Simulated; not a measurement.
The cell is COD entry 1537781, as deposited and not checked against the literature; nothing was relaxed. The listed cell was then made from it by scaling, straining or moving an atom.

An input for PaO: DFT, PBE, PAW with the program's default frozen-core files, scalar-relativistic.

```yaml
crystal:
  lattice:
    - [0.0, 2.477600475, 2.477600475]
    - [2.477600475, 0.0, 2.477600475]
    - [2.477600475, 2.477600475, 0.0]
  atoms:
    - { symbol: Pa, position: [0.5, 0.5, 0.5] }
    - { symbol: O, position: [0.0, 0.0, 0.0] }
kpoints:
  mp_grid: { grid: [11, 11, 11] }
scf:
  occupations: { method: fermi_dirac, width: 0.01 }
hamiltonian:
  xc: pbe
  pseudopotentials: { kind: paw }
output:
  forces: true
  stress: true
  eigenvalues: true
  efg: { contact_densities: true }
```

Set-up and iterations as logged by the program (the results part is left out, to be predicted):

```
band count auto-derived: 19 (N_el = 19.0; filled up to band 10; 14 by the electrons, moments and atoms)
Engine: dft
Pseudopotentials: kind: paw
Pseudopotential: Pa, paw, valence charge 13, recommended cutoff 420 eV (normal)
Pseudopotential: O, paw, valence charge 6, recommended cutoff 420 eV (normal)
Functional definition: PBE
  parameter kappa = 0.804
  parameter beta = 0.06672455060314922
  exchange = pbe_x(kappa = kappa, mu = beta*pi^2/3)
  correlation = pbe_c(beta = beta)
Crystal: 2 atoms, lattice volume = 30.418 Å³
Basis set: ecut = 420 eV, 609 PW (Γ), exchange–correlation on 48×48×48 points (8 copies of the dense FFT grid, shifted against one another)
Bands: 19, of which v1, the nominal top of the filled ones, is band 10 counted from 1 (9 counted from 0)
Symmetry: 48 space group operations
Space group: Fm-3m (ITA 225), of the structure as read, at distance tolerance 3.1e-5 Å
k-points: 56 of 1331
Non-local potential: Pa, projectors of the file, l = 0: 3, l = 1: 2, l = 2: 2, l = 3: 3
Non-local potential: O, projectors of the file, l = 0: 2, l = 1: 2, l = 2: 1
PAW form: soft (Blöchl's): semilocal exchange-correlation on the pseudo side does not see the compensation charge
PAW one-centre angular grid: Pa, 590 points (default); XC on 64 Gauss nodes
PAW one-centre angular grid: O, 110 points (default); XC on 64 Gauss nodes
Initial density: superposition of atomic densities (neutral atoms: chi_scale 0, normalization atom), corrected by the library's trained network
Initial wavefunctions: pseudopotential atomic-orbital guess
Functional: x = pbe(κ = 0.804, μ = 0.2195149727645171), c = pbe(β = 0.06672455060314922)
SCF iter   1: F=—  HF=-14217.608579 eV  |F-HF|=—  |Δ(HF+E_count)|=         —  Δρ=8.37e-3  dr2=1.60e-2  ethr=1.77e-3  ⟨swp⟩=5.7  Hψ=4586  notcnv=0
SCF iter   2: F=—  HF=-14217.609178 eV  |F-HF|=—  |Δ(HF+E_count)|=   5.99e-4  Δρ=4.14e-3  dr2=3.77e-3  ethr=8.42e-5  ⟨swp⟩=2.0  Hψ=1903  notcnv=0  defer=114
SCF iter   3: F=—  HF=-14217.609452 eV  |F-HF|=—  |Δ(HF+E_count)|=   2.74e-4  Δρ=2.87e-4  dr2=1.09e-5  ethr=1.98e-5  ⟨swp⟩=2.9  Hψ=1828  notcnv=0  defer=114
SCF iter   4: F=—  HF=-14217.609458 eV  |F-HF|=—  |Δ(HF+E_count)|=   6.40e-6  Δρ=4.64e-5  dr2=6.13e-7  ethr=5.72e-8  ⟨swp⟩=2.6  Hψ=1483  notcnv=0  defer=114
iter 5 did not close the SCF: its close was put off for the readings that it lacked (scf_convergence_deferred on its scf_iter line)
SCF iter   5: F=-14217.609458 eV  HF=-14217.609458 eV  |F-HF|=9.09e-9  |Δ(HF+E_count)|=   1.10e-7  Δρ=1.01e-5  dr2=1.35e-8  ethr=3.22e-9  ⟨swp⟩=2.5  Hψ=1416  notcnv=0  defer=114
SCF iter   6: F=-14217.609458 eV  HF=-14217.609458 eV  |F-HF|=7.29e-10  |Δ(HF+E_count)|=   1.94e-9  Δρ=2.00e-6  dr2=9.63e-10  ethr=7.09e-11  ⟨swp⟩=6.1  Hψ=4098  notcnv=0
```

Semilocal functionals without a Hubbard term describe localised f shells poorly; where the shell is localised, the real material differs.

Problem. What pressure will this run report?

Solution. -2.55 GPa (positive in compression).

Run time: the run behind this (2 atoms in its input) needed 7.1 s (wall time) on one thread (processor not recorded). The program was a development build.
